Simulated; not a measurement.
Crystal: SiO2 (Cristobalite).

```
Si O
1.0
     4.98200    0.00000    0.00000
     0.00000    4.98200    0.00000
     0.00000    0.00000    6.96300
Si O
4 8
Direct
  0.79897 0.20103 0.75000
  0.70103 0.70103 0.50000
  0.20103 0.79897 0.25000
  0.29897 0.29897 0.00000
  0.10347 0.23989 0.82187
  0.26011 0.60347 0.07187
  0.89653 0.76011 0.32187
  0.73989 0.39653 0.57187
  0.60347 0.26011 0.92813
  0.76011 0.89653 0.67813
  0.39653 0.73989 0.42813
  0.23989 0.10347 0.17813
```

Base run:

- Program: an electronic-structure code
- Functional: PBE
- Potentials or basis: built-in PAW
- Cutoff: 600 eV
- Density cutoff: 2400 eV
- k mesh: 6 × 6 × 4
- Occupations: fermi-dirac, width 0.05 eV
- Spin: no spin polarisation

Its results: band gap on the k mesh 5.76 eV, direct; pressure 6.3 GPa; largest force 0.409 eV/Å.

The run is repeated on the same cell with these changes: functional from PBE to BLYP; cutoff from 600 eV to 420 eV (not typed: the program's choice for these potentials). What comes out?

Band gap on the k mesh 5.78 eV, direct; pressure 7.5 GPa; largest force 0.407 eV/Å.

BLYP binds less tightly than PBE, so the same cell stands under more pressure.

Caveats: the cell was measured hot, at 340 K; the PAW data sets come from PBE, with cores solved anew for the run's functional, which leaves a small shift of forces and pressure (some runs).

Wall times with 12 atoms in the input: PBE single point, 3.2 s; BLYP band structure, 10 s. They ran on 4 threads of Intel Xeon 6975P-C (Granite Rapids). Launch command: `dft run input.yaml --threads 4 --pin off --max-ram 11264MiB --backend cpu --events-out ev --progress --plain --runs-dir out`. Each time covers all that its run computed. The hosts were shared with other jobs. The program was a development build.
